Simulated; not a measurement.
A crystal relaxed with r2SCAN in a plane-wave code has space group Immm (No. 71) and a = 4.180 Å, b = 5.988 Å, c = 7.064 Å.

```tsv
atom	site	x	y	z
Xx	4i	0.0000	0.0000	0.2562
O	4g	0.5000	0.1257	0.5000
```

The r2SCAN gap is indirect, 2.25 eV (Γ to Γ–Y₀ (0.30 of the way from Γ)), below the direct gap of 2.34 eV at Γ–Y₀ (0.20 of the way from Γ). With HSE06 the valence top lies at Γ and the conduction bottom at Γ–Y₀ (0.30 of the way from Γ), 3.39 eV higher; the smallest vertical gap, at Γ–Y₀ (0.20 of the way from Γ), is 3.47 eV. Meshes: r2SCAN 8×8×8, HSE06 6×6×6. r2SCAN's ε∞ is 2.5, 2.7 and 2.5 along x, y and z.

Question: Which element is Xx?
A. Li
B. Rb
C. K
D. H

Answer: B. Xx is Rb: a 4-atom cell of Rb2O2 (Immm) from a materials database. Rb is surrounded by 6 O at 2.81–2.88 Å; O is surrounded by 1 O at 1.51 Å and 6 Rb at 2.81–2.88 Å.

The values are computed, spin-unpolarised, and not measurements.

Where an edge lies off the special points, it is a point of the mesh or the k point where a search put PBE's edge or least direct gap, reused for the other functionals, whose own edges may lie a little apart.

Timing: 8 timed runs behind this (inputs of 4 atoms) took 4.3 s to 4.6 min of wall time each (median 28 s), on 2 threads of Intel Xeon Platinum 8488C (Sapphire Rapids). The hosts were shared with other jobs. The program was a development build.
